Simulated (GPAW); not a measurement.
# ZrS (Fm-3m) in GPAW: notebook

Aim: see how the results for ZrS move with the level of theory and the settings. Levels: LDA, r2SCAN+D3(BJ). Tasks: equation of state.

All numbers are computed with GPAW 26.7.0; they aren't measurements. Logs are shortened: lines on timing, memory, paths and dates and some standing lists are left out, and cuts for length are marked. The log counts tension as positive stress, the text compression.

## Step 1: The crystal as given

It takes space group Fm-3m (No. 225, cubic). Conventional cell: a = 5.250 Å, b = 5.250 Å, c = 5.250 Å, α = 90.00°, β = 90.00°, γ = 90.00°. Zr (site symmetry m-3m) has 6 S at 2.62 Å as nearest neighbours. S (site symmetry m-3m) is surrounded by 6 Zr at 2.62 Å.

## Step 2: Equation of state, LDA

Contents of run.py:

```python
from ase import Atoms
from ase.eos import EquationOfState
from ase.io import Trajectory
from ase.units import GPa
from gpaw import GPAW, PW

atoms = Atoms(['Zr', 'S'],
              cell=[[0.0, 2.625, 2.625],
                    [2.625, 0.0, 2.625],
                    [2.625, 2.625, 0.0]],
              scaled_positions=[[0.0, 0.0, 0.0],
                                [0.5, 0.5, 0.5]],
              pbc=True)

traj = Trajectory('eos.traj', 'w')
volumes, energies = [], []
for x in [0.94, 0.96, 0.98, 1.0, 1.02, 1.04, 1.06]:
    a = atoms.copy()
    a.set_cell(atoms.cell * x**(1 / 3), scale_atoms=True)
    calc = GPAW(mode=PW(600),
                xc='LDA',
                kpts={'size': (7, 7, 7), 'gamma': True},
                occupations={'name': 'fermi-dirac', 'width': 0.05},
                nbands=19,
                convergence={'density': 1e-05, 'energy': 1e-05},
                maxiter=150,
                txt=f'eos-{x:.2f}.txt')
    a.calc = calc
    energies.append(a.get_potential_energy(force_consistent=True))
    volumes.append(a.get_volume())
    p = -a.get_stress()[:3].mean() / GPa
    calc.write(f'eos-{x:.2f}.gpw')
    traj.write(a)
    print(f'{x:.2f} {volumes[-1]:10.4f} A^3 {energies[-1]:14.6f} eV {p:9.3f} GPa', flush=True)

v0, e0, B = EquationOfState(volumes, energies, eos='birchmurnaghan').fit()
print(f'V0 = {v0:.4f} A^3, E0 = {e0:.6f} eV, B0 = {B / GPa:.2f} GPa')
```

Potentials or basis: the program's PAW data sets (release 1.2.1) made for this functional, pw.

Started as:

```
> OMP_NUM_THREADS=1 python run.py
```

The program printed:

```text
__  _  _
 | _ |_)|_||  |
 |__||  | ||/\| - 26.7.0

Input parameters:
  mode=PW(ecut=600.0),
  convergence={'density': 1e-05, 'energy': 1e-05},
  kpts=MonkhorstPack(size=(7, 7, 7), gamma=True),
  maxiter=150,
  nbands=19,
  occupations=Occupations(name='fermi-dirac', width=0.05),
  xc=XC(name='LDA')

Diagonalizing LCAO Hamiltonian
Converting LCAO to pw mode

               S

       Zr

Atoms  # Å, Bohr magnetons
|   | symbol |        x |        y |        z |    initial magnetic moments |
|---|--------|----------|----------|----------|-----------------------------|
| 0 |     Zr | 0.000000 | 0.000000 | 0.000000 | ( 0.0000,  0.0000,  0.0000) |
| 1 |      S | 2.589523 | 2.589523 | 2.589523 | ( 0.0000,  0.0000,  0.0000) |

Unit cell  # Å
| periodic |        x |        y |        z |  lengths |    angles |
|----------|----------|----------|----------|----------|-----------|
|      yes | 0.000000 | 2.589523 | 2.589523 | 3.662138 | 60.000000 |
|      yes | 2.589523 | 0.000000 | 2.589523 | 3.662138 | 60.000000 |
|      yes | 2.589523 | 2.589523 | 0.000000 | 3.662138 | 60.000000 |

Number of symmetries: 48
Symmetry operations  # r_c * U_cc + t_c -> r_c
|    | kind |            matrix            |
|----|------|------------------------------|
|  0 |  σ   |  1, 0, 0,  1, 0,-1,  1,-1, 0 |
|  1 |  C2  |  1, 0, 0,  1,-1, 0,  1, 0,-1 |
|  2 |  E   |  1, 0, 0,  0, 1, 0,  0, 0, 1 |
|  3 |  σ   |  1, 0, 0,  0, 0, 1,  0, 1, 0 |
|  4 |  C4  |  1, 0,-1,  1, 0, 0,  1,-1, 0 |
|  5 |  S6  |  1, 0,-1,  1,-1, 0,  1, 0, 0 |
|  6 |  σ   |  1, 0,-1,  0, 1,-1,  0, 0,-1 |
|  7 |  C3  |  1, 0,-1,  0, 0,-1,  0, 1,-1 |
|  8 |  S6  |  1,-1, 0,  1, 0, 0,  1, 0,-1 |
|  9 |  C4  |  1,-1, 0,  1, 0,-1,  1, 0, 0 |
| 10 |  C3  |  1,-1, 0,  0,-1, 1,  0,-1, 0 |
| 11 |  σ   |  1,-1, 0,  0,-1, 0,  0,-1, 1 |
| 12 |  σ   |  0, 1, 0,  1, 0, 0,  0, 0, 1 |
| 13 |  C4  |  0, 1, 0,  0, 1,-1, -1, 1, 0 |
| 14 |  C3  |  0, 1, 0,  0, 0, 1,  1, 0, 0 |
| 15 |  S6  |  0, 1, 0, -1, 1, 0,  0, 1,-1 |
| 16 |  C2  |  0, 1,-1,  1, 0,-1,  0, 0,-1 |
| 17 |  σ   |  0, 1,-1,  0, 1, 0, -1, 1, 0 |
| 18 |  S4  |  0, 1,-1,  0, 0,-1,  1, 0,-1 |
| 19 |  C4  |  0, 1,-1, -1, 1, 0,  0, 1, 0 |
| 20 |  C3  |  0, 0, 1,  1, 0, 0,  0, 1, 0 |
| 21 |  σ   |  0, 0, 1,  0, 1, 0,  1, 0, 0 |
| 22 |  S6  |  0, 0, 1,  0,-1, 1, -1, 0, 1 |
| 23 |  C4  |  0, 0, 1, -1, 0, 1,  0,-1, 1 |
| 24 |  S4  |  0, 0,-1,  1, 0,-1,  0, 1,-1 |
| 25 |  C3  |  0, 0,-1,  0, 1,-1,  1, 0,-1 |
| 26 |  C2  |  0, 0,-1,  0,-1, 0, -1, 0, 0 |
| 27 |  S6  |  0, 0,-1, -1, 0, 0,  0,-1, 0 |
| 28 |  S4  |  0,-1, 1,  1,-1, 0,  0,-1, 0 |
| 29 |  C4  |  0,-1, 1,  0, 0, 1, -1, 0, 1 |
| 30 |  C2  |  0,-1, 1,  0,-1, 0,  1,-1, 0 |
| 31 |  σ   |  0,-1, 1, -1, 0, 1,  0, 0, 1 |
| 32 |  C3  |  0,-1, 0,  1,-1, 0,  0,-1, 1 |
| 33 |  S6  |  0,-1, 0,  0, 0,-1, -1, 0, 0 |
| 34 |  S4  |  0,-1, 0,  0,-1, 1,  1,-1, 0 |
| 35 |  C2  |  0,-1, 0, -1, 0, 0,  0, 0,-1 |
| 36 |  C2  | -1, 1, 0,  0, 1, 0,  0, 1,-1 |
| 37 |  S6  | -1, 1, 0,  0, 1,-1,  0, 1, 0 |
| 38 |  S4  | -1, 1, 0, -1, 0, 1, -1, 0, 0 |
| 39 |  C3  | -1, 1, 0, -1, 0, 0, -1, 0, 1 |
| 40 |  S6  | -1, 0, 1,  0, 0, 1,  0,-1, 1 |
| 41 |  C2  | -1, 0, 1,  0,-1, 1,  0, 0, 1 |
| 42 |  C3  | -1, 0, 1, -1, 1, 0, -1, 0, 0 |
| 43 |  S4  | -1, 0, 1, -1, 0, 0, -1, 1, 0 |
| 44 |  C2  | -1, 0, 0,  0, 0,-1,  0,-1, 0 |
| 45 |  i   | -1, 0, 0,  0,-1, 0,  0, 0,-1 |
| 46 |  σ   | -1, 0, 0, -1, 1, 0, -1, 0, 1 |
| 47 |  C2  | -1, 0, 0, -1, 0, 1, -1, 1, 0 |

BZ-sampling:
  Number of BZ points: 343
  Number of IBZ points: 20

  Monkhorst-Pack size: [7, 7, 7]
  Monkhorst-Pack shift: [0, 0, 0]

K-points  # in reciprocal-cell coordinates
|     |                                coordinates |     weight |
|-----|--------------------------------------------|------------|
|   0 | (  0.00000000,   0.00000000,   0.00000000) | 0.00291545 |
|   1 | (  0.14285714,   0.14285714,   0.00000000) | 0.01749271 |
|   2 | (  0.14285714,   0.14285714,   0.14285714) | 0.02332362 |
|   3 | (  0.28571429,   0.14285714,   0.14285714) | 0.03498542 |
|   4 | (  0.28571429,   0.28571429,   0.00000000) | 0.01749271 |
|   5 | (  0.28571429,   0.28571429,   0.14285714) | 0.06997085 |
|   6 | (  0.28571429,   0.28571429,   0.28571429) | 0.02332362 |
|   7 | (  0.42857143,  -0.28571429,  -0.28571429) | 0.03498542 |
|   8 | (  0.42857143,   0.28571429,  -0.42857143) | 0.13994169 |
|   9 | (  0.42857143,   0.28571429,  -0.28571429) | 0.06997085 |
| ... |                                            |            |
|  19 | (  0.42857143,   0.42857143,   0.42857143) | 0.02332362 |

Plane wave coefficients: 1173
Cutoff: 600.0 eV

Spin-components: 1 (collinear spins)
Bands:           19
Projectors:      11
Spin-degeneracy: 2
Datatype:        complex128

Parallelization:
  kpt:    1
  domain: 1
  band:   1

Density:
  Valence electrons: 18.0
  Components: 1
  Grid points: [21 21 21]
  Charge: 0.0  # |e|

Potential:
  Grid points: [21 21 21]

species:
  Zr:
    name:    Zirconium
    Z:       40.0
    valence: 12
    core:    28
    charge:  0.0  # [|e|]
    compensation charges:
      type: gauss
      rc: 0.40  # [Å]
      lmax: 2
    cutoffs:
      filter: 2.39  # [Å]
      core: 1.59  # [Å]
    projectors
    | kind |    occ | energy [eV] | rcut [Å] |
    |------|--------|-------------|----------|
    |   4s |  2.000 |     -54.491 |    1.323 |
    |   5s |  2.000 |      -4.587 |    1.323 |
    |   4p |  6.000 |     -32.510 |    1.334 |
    |   5p |  0.000 |      -1.548 |    1.334 |
    |   4d |  2.000 |      -3.736 |    1.244 |
    |    d |        |      23.475 |    1.244 |

    Using partial waves for Zr as LCAO basis

  S:
    name:    Sulfur
    Z:       16.0
    valence: 6
    core:    10
    charge:  0.0  # [|e|]
    compensation charges:
      type: gauss
      rc: 0.24  # [Å]
      lmax: 2
    cutoffs:
      filter: 1.77  # [Å]
      core: 1.66  # [Å]
    projectors
    | kind |    occ | energy [eV] | rcut [Å] |
    |------|--------|-------------|----------|
    |   3s |  2.000 |     -17.278 |    0.974 |
    |   3p |  4.000 |      -7.106 |    0.979 |
    |    s |        |       9.933 |    0.974 |
    |    p |        |      20.105 |    0.979 |
    |    d |        |       0.000 |    0.900 |

    Using partial waves for S as LCAO basis

Reference energy: -108611.146639  # eV

eigensolver:
  PPCG
  Converge bands: occupied
  niter=2

density mixing:
  MSR1-Mixer
  Pratt-step length: 0.05
  Maximum mixing coefficient: 0.75
  Old densities: 10
  SVD Regularization: 0.005
  Good broyden scale: 1.0
  Trust region scale: 1.0
  Backstep threshold: 4.0
  History deletion threshold: 6.0
  Fourier metric: weight=20.0, sigma=0.015

occupation numbers:
  Fermi-Dirac:
    width: 0.0500  # eV

poisson solver:
  ecut: 4800.0  # eV

xc functional:
  name: None

convergence criteria:
- Maximum integral of absolute [dens]ity change: 1e-05 electrons / valence electron
- Maximum [total energy] change in last 3 cyles: 1e-05 eV / valence electron
- Maximum integral of absolute [eigenst]ate change: 4e-08 eV^2 / valence electron
maximum number of iterations: 150

SCF iterations
|iter     | |      energy | eigst |  dens |
|---------|-|-------------|-------|-------|
|iter:   1| |  -16.229302 | +0.38 |       |
|iter:   2| |  -16.208268 | -1.73 | -1.35 |
|iter:   3| |  -16.100425 | -2.00 | -1.39 |
|iter:   4| |  -16.102124 | -3.54 | -1.91 |
|iter:   5| |  -16.103112 | -4.27 | -2.22 |
|iter:   6| |  -16.103118 | -5.64 | -3.32 |
|iter:   7| |  -16.103120c| -7.28 | -4.07 |
|iter:   8| |  -16.103120c| -8.24c| -4.53 |
|iter:   9| |  -16.103120c| -9.28c| -5.78c|

Converged in 9 steps
Energy contributions relative to reference atoms: (reference = -108611.146639)

Energy contributions:
  Kinetic:           8.741957
  Coulomb:          -8.170505
  Zero:              0.371209
  External:          0.000000
  Xc:              -17.039690
  Entropy:          -0.012182
  Spinorbit:         0.000000
  ----------------------------
  Free energy:     -16.109211
  Extrapolated:    -16.103120

dipole moment: (-18.909891, -18.909891, -18.909891)  # |e|*Ang

Fermi level: 11.485
Eigenvalues  # (at kpt = [0.000, 0.000, 0.000])
| band index |      eig [eV] | occ [0-2] |
|------------|---------------|-----------|
|          0 |       -38.280 |     2.000 |
|        ... |               |           |
|          5 |         8.033 |     2.000 |
|          6 |         8.033 |     2.000 |
|          7 |         8.033 |     2.000 |
|          8 |        10.052 |     2.000 |
|          9 |        10.052 |     2.000 |
|         10 |        10.052 |     2.000 |
|         11 |        10.758 |     2.000 |
|         12 |        10.758 |     2.000 |
|         13 |        13.647 |     0.000 |
|         14 |        18.767 |     0.000 |
|         15 |        24.068 |     0.000 |
|         16 |        24.068 |     0.000 |
|         17 |        24.068 |     0.000 |
|         18 |        28.358 |     0.000 |

No gap
No difference between direct/indirect transitions

Stress tensor  # eV/Ang^3
|        x |        y |        z |
|----------|----------|----------|
| 0.029067 | 0.000000 | 0.000000 |
| 0.000000 | 0.029067 | 0.000000 |
| 0.000000 | 0.000000 | 0.029067 |

# Writing to eos-0.96.gpw (mode='')
```

Wall time 80 s (1 thread of Arm Neoverse V1, shared host); peak memory 0.18 GiB.

Results:

```yaml
Equilibrium_volume: "16.84 Å³/atom (rough: see the caveat)"
Bulk_modulus: 157 GPa (rough)
```

Energy against volume, from the lowest point:
```csv
volume (Å³/atom),energy (meV/atom)
17.003,0.00
17.364,6.82
17.726,20.09
18.088,39.07
18.450,63.10
18.811,91.70
19.173,124.28
```

Caveat: the minimum lies near or beyond the end of the volumes run.

## Step 3: Equation of state, r2SCAN+D3(BJ)

Contents of run.py:

```python
from ase.calculators.mixing import SumCalculator
from ase.eos import EquationOfState
from ase.io import Trajectory, read
from ase.units import GPa
from dftd3.ase import DFTD3
from gpaw import GPAW, PW

atoms = read('ZrS.xyz')

traj = Trajectory('eos.traj', 'w')
volumes, energies = [], []
for x in [0.94, 0.96, 0.98, 1.0, 1.02, 1.04, 1.06]:
    a = atoms.copy()
    a.set_cell(atoms.cell * x**(1 / 3), scale_atoms=True)
    calc = GPAW(mode=PW(600),
                xc='MGGA_X_R2SCAN+MGGA_C_R2SCAN',
                kpts={'size': (7, 7, 7), 'gamma': True},
                occupations={'name': 'fermi-dirac', 'width': 0.05},
                nbands=19,
                convergence={'density': 1e-05, 'energy': 1e-05},
                maxiter=150,
                txt=f'eos-{x:.2f}.txt')
    a.calc = SumCalculator([calc, DFTD3(method='r2scan', damping='d3bj')])
    energies.append(a.get_potential_energy())
    volumes.append(a.get_volume())
    p = -a.get_stress()[:3].mean() / GPa
    calc.write(f'eos-{x:.2f}.gpw')
    traj.write(a)
    print(f'{x:.2f} {volumes[-1]:10.4f} A^3 {energies[-1]:14.6f} eV {p:9.3f} GPa', flush=True)

v0, e0, B = EquationOfState(volumes, energies, eos='birchmurnaghan').fit()
print(f'V0 = {v0:.4f} A^3, E0 = {e0:.6f} eV, B0 = {B / GPa:.2f} GPa')
```

Contents of ZrS.xyz:

```xyz
2
Lattice="0.0000000000 2.6250000000 2.6250000000 2.6250000000 0.0000000000 2.6250000000 2.6250000000 2.6250000000 0.0000000000" Properties=species:S:1:pos:R:3 pbc="T T T"
Zr     0.0000000000      0.0000000000      0.0000000000
S      2.6250000000      2.6250000000      2.6250000000
```

Potentials or basis: GPAW PAW data sets (gpaw-data 1.2.1), pw.

Started as:

```
> OMP_NUM_THREADS=1 python run.py
```

It took 5.8 min on 1 thread of Arm Neoverse V1, shared host; peak memory 0.95 GiB.

Results (log left out):

```yaml
Equilibrium_volume: "17.54 Å³/atom (rough: see the caveat)"
Bulk_modulus: 144 GPa (rough)
```

Energy against volume, from the lowest point:
```csv
volume (Å³/atom),energy (meV/atom)
17.003,7.13
17.364,0.00
17.726,0.06
18.088,6.50
18.450,18.43
18.811,35.72
19.173,57.55
```

Caveat: the PAW data sets were made with another functional, which shifts forces and pressure a little.
